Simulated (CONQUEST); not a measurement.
GaAs:

```
As Ga
1.0
     3.99777    0.00000    0.00000
     0.00000    3.99777    0.00000
     0.00000    0.00000    5.65370
As Ga
2 2
Direct
  0.00000 0.50000 0.25000
  0.50000 0.00000 0.75000
  0.00000 0.00000 0.00000
  0.50000 0.50000 0.50000
```

- Program: CONQUEST 1.3
- Task: single point
- Functional: PBE
- Potentials or basis: PseudoDojo NC PBE, SZ, grid cutoff 120 Ha
- k mesh: 7 × 7 × 5
- Occupations: fermi-dirac, width 0.05 eV
- Spin: no spin polarisation

On this cell: pressure 8.1 GPa; largest force zero by symmetry; band gap on the k mesh 0.82 eV.

The same run follows on a disturbed copy (atoms moved at random, drawn with an rms of 0.05 Å):

```
As Ga
1.0
     3.99777    0.00000    0.00000
     0.00000    3.99777    0.00000
     0.00000    0.00000    5.65370
As Ga
2 2
Direct
  0.00826 0.50906 0.24884
  0.50826 0.00906 0.74884
  0.48894 0.50016 0.50949
  0.98894 0.00016 0.00949
```

Problem. What does the disturbed cell give?

Solution. The energy moves by +32.1 meV/atom; pressure 8.5 GPa; largest force 1.202 eV/Å; band gap on the k mesh 0.44 eV.

Forces in eV/Å, atoms in the order of the input:
```
As  -0.812 -0.527  0.688
As  -0.812 -0.527  0.688
Ga   0.824  0.536 -0.692
Ga   0.824  0.536 -0.692
```

Caveats: the atomic basis is small; the basis of atomic orbitals isn't converged, which shifts pressures, moduli and gaps; an odd mesh through Γ misses points on the zone boundary, where band edges often lie (some runs); the run breaks the cell's symmetry a little (some runs); the box holds several primitive cells, so bands are folded and the points are those of the box's own zone (some runs).

Timing: two timed runs behind this (PBE single point) took 22 s of wall time each, on one thread of Intel Xeon Platinum 8375C (Ice Lake). Launch command: `Conquest`. The hosts were shared, so the times are rough.
